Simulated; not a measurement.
An input for AlP with Ge replacing P

```yaml
crystal:
  lattice:
    - [0.0, 8.1765, 8.1765]
    - [8.1765, 0.0, 8.1765]
    - [8.1765, 8.1765, 0.0]
  atoms:
    - { symbol: Al, position: [-0.0026311009, -0.0026311009, -0.001277127] }
    - { symbol: Al, position: [-0.0026311009, -0.0026311009, 0.3398726622] }
    - { symbol: Al, position: [6.42573e-05, 6.42573e-05, 0.6666024094] }
    - { symbol: Al, position: [-0.001541719, 0.3405839662, -0.0028544569] }
    - { symbol: Al, position: [-0.0001611923, 0.3334674234, 0.333235806] }
    - { symbol: Al, position: [-0.0001611923, 0.3334674234, 0.6667912962] }
    - { symbol: Al, position: [7.47662e-05, 0.667043766, -0.0002546118] }
    - { symbol: Al, position: [-0.0002362787, 0.6663212785, 0.3336241668] }
    - { symbol: Al, position: [7.47662e-05, 0.667043766, 0.6664694129] }
    - { symbol: Al, position: [0.3405839662, -0.001541719, -0.0028544569] }
    - { symbol: Al, position: [0.3334674234, -0.0001611923, 0.333235806] }
    - { symbol: Al, position: [0.3334674234, -0.0001611923, 0.6667912962] }
    - { symbol: Al, position: [0.3337251746, 0.3337251746, -0.0004642645] }
    - { symbol: Al, position: [0.3334358123, 0.3334358123, 0.3332308543] }
    - { symbol: Al, position: [0.3337251746, 0.3337251746, 0.6663472487] }
    - { symbol: Al, position: [0.3336426433, 0.6668723326, -0.0002911457] }
    - { symbol: Al, position: [0.3336426433, 0.6668723326, 0.3331095031] }
    - { symbol: Al, position: [0.3335063676, 0.6668519947, 0.6664874855] }
    - { symbol: Al, position: [0.667043766, 7.47662e-05, -0.0002546118] }
    - { symbol: Al, position: [0.6663212785, -0.0002362787, 0.3336241668] }
    - { symbol: Al, position: [0.667043766, 7.47662e-05, 0.6664694129] }
    - { symbol: Al, position: [0.6668723326, 0.3336426433, -0.0002911457] }
    - { symbol: Al, position: [0.6668723326, 0.3336426433, 0.3331095031] }
    - { symbol: Al, position: [0.6668519947, 0.3335063676, 0.6664874855] }
    - { symbol: Al, position: [0.6668375255, 0.6668375255, -0.0001708588] }
    - { symbol: Al, position: [0.6667596386, 0.6667596386, 0.3331122112] }
    - { symbol: Al, position: [0.6667596386, 0.6667596386, 0.6667018449] }
    - { symbol: Ge, position: [0.083909271, 0.083909271, 0.0827573957], spin: 1.0 }
    - { symbol: P, position: [0.0835440573, 0.0835440573, 0.4174498256] }
    - { symbol: P, position: [0.0835440573, 0.0835440573, 0.7487953932] }
    - { symbol: P, position: [0.0838477636, 0.4183508515, 0.0833199818] }
    - { symbol: P, position: [0.0834077898, 0.4163612892, 0.4167821272] }
    - { symbol: P, position: [0.0838477636, 0.4183508515, 0.7478147364] }
    - { symbol: P, position: [0.0837199938, 0.7480797005, 0.0837202966] }
    - { symbol: P, position: [0.0837199938, 0.7480797005, 0.4178133425] }
    - { symbol: P, position: [0.0835823908, 0.7501722498, 0.7497893464] }
    - { symbol: P, position: [0.4183508515, 0.0838477636, 0.0833199818] }
    - { symbol: P, position: [0.4163612892, 0.0834077898, 0.4167821272] }
    - { symbol: P, position: [0.4183508515, 0.0838477636, 0.7478147364] }
    - { symbol: P, position: [0.4168415036, 0.4168415036, 0.0832686618] }
    - { symbol: P, position: [0.4168415036, 0.4168415036, 0.4163816644] }
    - { symbol: P, position: [0.4169287981, 0.4169287981, 0.7497378685] }
    - { symbol: P, position: [0.4180484648, 0.7487164863, 0.0832841911] }
    - { symbol: P, position: [0.4168363176, 0.7500508015, 0.4165409951] }
    - { symbol: P, position: [0.4168363176, 0.7500508015, 0.7499052191] }
    - { symbol: P, position: [0.7480797005, 0.0837199938, 0.0837202966] }
    - { symbol: P, position: [0.7480797005, 0.0837199938, 0.4178133425] }
    - { symbol: P, position: [0.7501722498, 0.0835823908, 0.7497893464] }
    - { symbol: P, position: [0.7487164863, 0.4180484648, 0.0832841911] }
    - { symbol: P, position: [0.7500508015, 0.4168363176, 0.4165409951] }
    - { symbol: P, position: [0.7500508015, 0.4168363176, 0.7499052191] }
    - { symbol: P, position: [0.7501574777, 0.7501574777, 0.0831432532] }
    - { symbol: P, position: [0.7499443214, 0.7499443214, 0.4167223452] }
    - { symbol: P, position: [0.7501574777, 0.7501574777, 0.7498751246] }
magnetization:
  spin_polarized: true
kpoints:
  mp_grid: { grid: [2, 2, 2], kspacing: 0.3 }
scf:
  occupations: { method: fermi_dirac, width: 0.01 }
  max_iter: 100
hamiltonian:
  xc: pbe
  pseudopotentials: { kind: paw }
output:
  forces: true
  stress: true
  populations: true
  efg:
    quadrupole_moments_barn: { Al: 0.1466, Ge: -0.196 }
    contact_densities: true
```

```sh
dft run input.yaml --threads 4 --pin off --max-ram 8192MiB --backend cpu --events-out ev --progress --plain --runs-dir out
```

Task: Does this calculation finish, and if not, why?

Result: The program refused the input. The input holds both a mesh and a spacing. The program says:

```
Error: invalid value for `kpoints.mp_grid.kspacing`: mutually exclusive with `grid` — set one or the other
```

Against a sound input the change was `kpoints.mp_grid.kspacing`: not typed → 0.3; `scf.max_iter`: not typed → 100.

With the sound settings the run converges and gives V_zz (10²¹ V/m²) Al1 -0.48 (η 0.33), Al3 -0.21 (η 0.29), Al4 -0.59 (η 0.13), Al5 0.048 (η 0.35), Al7 -0.20 (η 0.35), Al8 0.039 (η 0.93), among others; a site carries the number of its first atom in the input. These hold for the positions as typed, which a relaxation reached. The defect repeats with the cell of 54 atoms, so it feels its images: sites between two images don't show the values beside a lone defect, and zeros or small values of η there can come from the images' arrangement. The centre was started off its lattice site, so that it could distort. The defect cell has no gap above 0.1 eV on its mesh, so the values can hang on the smearing and the k-mesh. The run lost most of its start moments on Ge; a state with other moments may lie lower.
